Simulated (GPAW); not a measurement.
# MgBr2 in GPAW: convergence with bands over the usual count

Input of the first run (bands over the usual count 0.72); the others differ in this setting and in those tied to it:

run.py

```python
from ase.dft.bandgap import bandgap
from ase.io import read, write
from ase.units import GPa
from gpaw import GPAW, PW, setup_paths

setup_paths.insert(0, '.')

atoms = read('MgBr2.xyz')

calc = GPAW(mode=PW(800),
            xc='PBEsol',
            kpts={'size': (5, 5, 3), 'gamma': True},
            occupations={'name': 'fermi-dirac', 'width': 0.05},
            nbands=16,
            convergence={'density': 1e-05, 'energy': 1e-05},
            maxiter=100,
            txt='gpaw.txt')
atoms.calc = calc
energy = atoms.get_potential_energy()
forces = atoms.get_forces()
stress = atoms.get_stress()
calc.write('gs.gpw')
write('result.traj', atoms)
print(f'Energy: {energy:.6f} eV')
print('Forces (eV/A):')
print(forces.round(4))
print('Stress (GPa):', (stress / GPa).round(3))
print('Fermi level:', round(calc.get_fermi_level(), 4), 'eV')
print(f'Gap: {bandgap(calc)[0]:.4f} eV, direct: {bandgap(calc, direct=True)[0]:.4f} eV')
```

MgBr2.xyz

```xyz
3
Lattice="3.8100000000 0.0000000000 0.0000000000 -1.9050000000 3.2995567884 0.0000000000 0.0000000000 0.0000000000 6.2600000000" Properties=species:S:1:pos:R:3 pbc="T T T"
Br     1.9050000002      1.0998522627      4.6950000000
Br    -0.0000000002      2.1997045257      1.5650000000
Mg     0.0000000000      0.0000000000      0.0000000000
```

Potentials or basis: PAW data sets generated in the run's folder for this functional, pw.

Command:

```bash
$ gpaw-setup -f PBEsol Br Mg
$ OMP_NUM_THREADS=1 python run.py
```

Hardware: 1 thread of Arm Neoverse V2 (shared host).

```
bands over the usual count  energy less the tightest run, at zero smearing (meV/atom)  SCF cycles  CPU time (s)  peak memory (GiB)
                      0.72                                                       0.00          10            14               0.18
                       0.8                                                       0.00          10            15               0.18
                       0.9                                                       0.00          10            16               0.18
                         1                                                       0.00          10            17               0.18
                       1.3                                                       0.00          10            22               0.19
                       1.7                                                       0.00          10            27                0.2
                       2.5                                                       0.00          10            39               0.21
```

Against the tightest run, the energy stays within 1 meV/atom from 0.72 on. The tightest run that finished is the yardstick and may itself not be fully converged.

Caveat, for the tightest run too: the k mesh is coarse; the cell's inner coordinates are idealised or old, which leaves forces on the atoms; this functional lacks dispersion, which binds the layers, so the pressure and a relaxed spacing across them are unreliable.
